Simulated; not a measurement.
Te2W, a slab with vacuum:

```xyz
3
Lattice="3.5606 0.0000 0.0000 -1.7803 3.0836 0.0000 0.0000 0.0000 17.3824" Properties=species:S:1:pos:R:3 pbc="T T T"
W     0.0000    0.0000    0.0000
Te    0.0000    2.0557    1.7933
Te    0.0000    2.0557   15.5891
```

Base run:

```yaml
Program: an electronic-structure code
Functional: HSE06 form with a typed share of exact exchange
Potentials_or_basis: built-in PAW
Cutoff: "420 eV (not typed: the program's choice for these potentials)"
k_mesh: 5 × 5 × 1
Occupations: fermi-dirac, width 0.05 eV
Spin: no spin polarisation
```

Its results: band gap on the k mesh 2.61 eV, indirect (least direct gap 2.70 eV); largest force 0.709 eV/Å.

Problem. After a change of settings the same cell gave: band gap on the k mesh 2.10 eV, indirect (least direct gap 2.18 eV); largest force 0.221 eV/Å. Which change was it?
A. share of exact exchange from 0.5 to 0.4
B. share of exact exchange from 0.5 to 0.1
C. share of exact exchange from 0.5 to 0.15
D. share of exact exchange from 0.5 to 0.25

Solution. D.

Caveats: odd divisions of the mesh miss points on the zone boundary, where band edges often lie, so the gap on the mesh can be too wide; spin-orbit coupling is left out, which moves the levels of the heavy elements; the PAW data sets come from PBE, with cores solved anew for the run's functional, which leaves a small shift of forces and pressure.

Time and hardware: 8 timed runs behind this (inputs of 3 atoms) took 42 to 63 s of wall time each (median 46 s), on 2 threads of Intel Xeon Platinum 8375C (Ice Lake). Launch command: `dft run input.yaml --threads 2 --pin off --max-ram 5632MiB --backend cpu --events-out ev --progress --plain --runs-dir out`. The hosts were shared, so the times are rough. The program was a development build.
